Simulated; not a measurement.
# Hf2N2O: a relaxation

The task: find the equilibrium cell of Hf2N2O.

Method: DFT r2SCAN, scalar-relativistic, plane waves, PAW.

1 further run of the same task is left out (set aside as unsound or not needed).

It takes space group Cc (No. 9, monoclinic). The conventional cell has a = 9.375 Å, b = 5.526 Å, c = 5.860 Å, α = 90.00°, β = 123.33°, γ = 90.00°. Hf (site symmetry 1) has 4 N at 2.03 to 2.22 Å and 1 O at 2.17 Å in its first shell of neighbours. Hf (site symmetry 1) is surrounded by 2 O at 2.07 to 2.26 Å and 4 N at 2.09 to 2.36 Å. Around N (site symmetry 1) lie 4 Hf at 2.03 to 2.36 Å. N (site symmetry 1) is surrounded by 4 Hf at 2.09 to 2.22 Å. Around O (site symmetry 1) lie 3 Hf at 2.07 to 2.26 Å.

Coordinates:

```
Hf N O
1.0
     4.68771   -2.76307    0.00000
     4.68771    2.76307    0.00000
    -3.21961    0.00000    4.89572
Hf N O
4 4 2
Direct
  0.67161 0.13441 0.42866
  0.84892 0.37147 0.06976
  0.13441 0.67161 0.92866
  0.37147 0.84892 0.56976
  0.04135 0.94794 0.73525
  0.94794 0.04135 0.23525
  0.54595 0.74535 0.25321
  0.74535 0.54595 0.75321
  0.25125 0.44175 0.26312
  0.44175 0.25125 0.76312
```

Source of the structure: the Materials Project (structure only).

The structure above is the start of the run; the results belong to its end.

| quantity | value |
| --- | --- |
| relaxed cell (conventional) | a = 9.349 Å, b = 5.507 Å, c = 5.834 Å, α = 90.00°, β = 123.27°, γ = 90.00° |
| space group (0.01 Å) | Cc (No. 9) |
| volume | 12.56 Å³/atom |
| formation energy (elements from runs with the same settings, not shown) | -2.40 eV/atom |
| gap on the mesh | 2.85 eV |

What this shows: Relaxation lowered the volume by 1.0 %. These runs have no spin-orbit coupling; with Hf it would split and shift bands.

These are semilocal Kohn-Sham gaps, which aren't the measured quantity. Such gaps usually fall short of the measured ones.

Q: Write the input and the launch command of the relaxation that these results rest on.

The input that was run (others would do too):

Input file input.yaml:

```yaml
crystal:
  lattice:
    - [4.687711431, -2.7630712785, 0.0]
    - [4.687711431, 2.7630712785, 0.0]
    - [-3.2196109408, 0.0, 4.8957169801]
  atoms:
    - { symbol: Hf, position: [0.671614, 0.134412, 0.428661] }
    - { symbol: Hf, position: [0.84892, 0.371468, 0.069757] }
    - { symbol: Hf, position: [0.134412, 0.671614, 0.928661] }
    - { symbol: Hf, position: [0.371468, 0.84892, 0.569757] }
    - { symbol: "N", position: [0.041351, 0.947941, 0.73525] }
    - { symbol: "N", position: [0.947941, 0.041351, 0.23525] }
    - { symbol: "N", position: [0.545947, 0.745347, 0.253209] }
    - { symbol: "N", position: [0.745347, 0.545947, 0.753209] }
    - { symbol: O, position: [0.251247, 0.441751, 0.263122] }
    - { symbol: O, position: [0.441751, 0.251247, 0.763122] }
basis:
  ecutwfc: 500
kpoints:
  mp_grid: { grid: [6, 6, 6] }
hamiltonian:
  xc: r2scan
scf:
  occupations: { method: gaussian, width: 0.02 }
output:
  forces: true
  stress: true
  eigenvalues: true
  write_density: true
  write_potential: true
  elf: true
  volumetric_format: npy
relax:
  adjacent_minimum: "off"
  f_tol: 0.005
  max_steps: 80
  cell: { stress_tol: 0.05 }
```

On the command line:

```console
dft run input.yaml --threads 2 --pin off --max-ram 5120MiB --backend cpu --events-out ev --progress --plain --runs-dir out
```

Wall-clock times with 10 atoms in the input: r2SCAN single point, 27 s; r2SCAN cell relaxation, 7.7 min. They ran on 2 threads of Intel Xeon at 2.7 GHz. Each time covers all that its run computed. The hosts were shared, and the program was a development build.
